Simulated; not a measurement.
# One structure, 3 elements: TiAs, ZrAs, HfAs

Plane-wave DFT with scalar-relativistic PAW potentials, cutoff 420 eV, Γ-centred meshes chosen by cell and gap, Gaussian smearing with energies taken to zero width. Every cell was relaxed (cell and atoms) in a run of its own, within the symmetry of its start. Functional: PBE.

All members share space group P6_3/mmc and the same sites; only the element on one set of sites changes (Ti, Zr, Hf). Members needn't be the stable form of their composition. Energies over the elements, where given, are against the elements' standard states in the same functional (H₂, N₂, O₂ and halogens uncorrected, Hg as a solid). The first member:

Space group P6_3/mmc (No. 194). a = 3.595 Å, b = 3.595 Å, c = 6.332 Å, α = 90.00°, β = 90.00°, γ = 120.00°
| atom | site | symmetry | x | y | z |
| --- | --- | --- | --- | --- | --- |
| Ti | 2c | -6m2 | 0.6667 | 0.3333 | 0.7500 |
| As | 2a | -3m. | 0.0000 | 0.0000 | 0.0000 |

Question: How do size, gap and binding change down the group?

Answer:
```tsv
compound	V (Å³/atom)	a (Å)	c (Å)	energy over elements (eV/atom)
TiAs	17.72	3.595	6.332	-0.695
ZrAs	20.55	3.764	6.699	-1.008
HfAs	20.09	3.708	6.751	-0.807
```

Over the series the volume has no steady trend down the group (least for Ti); all are metallic on the mesh; binding against the elements is strongest for Zr. Hf is no larger than Zr here (20.09 against 20.55 Å³/atom), as one expects from the lanthanide contraction and relativistic shrinking of 6s.

Spin-orbit coupling is left out, which matters for the bands of heavy elements.

Cost: 7 timed runs behind this (inputs of 2 to 4 atoms) took 5.6 to 73 s of wall time each (median 16 s), on 1 to 4 threads of various Arm Neoverse and Intel Xeon processors (where recorded). Launch command of the longest: `dft run input.yaml --threads 1 --pin off --max-ram 2560MiB --backend cpu --events-out ev --progress --plain --runs-dir out`. Some hosts were shared, and the program was a development build.
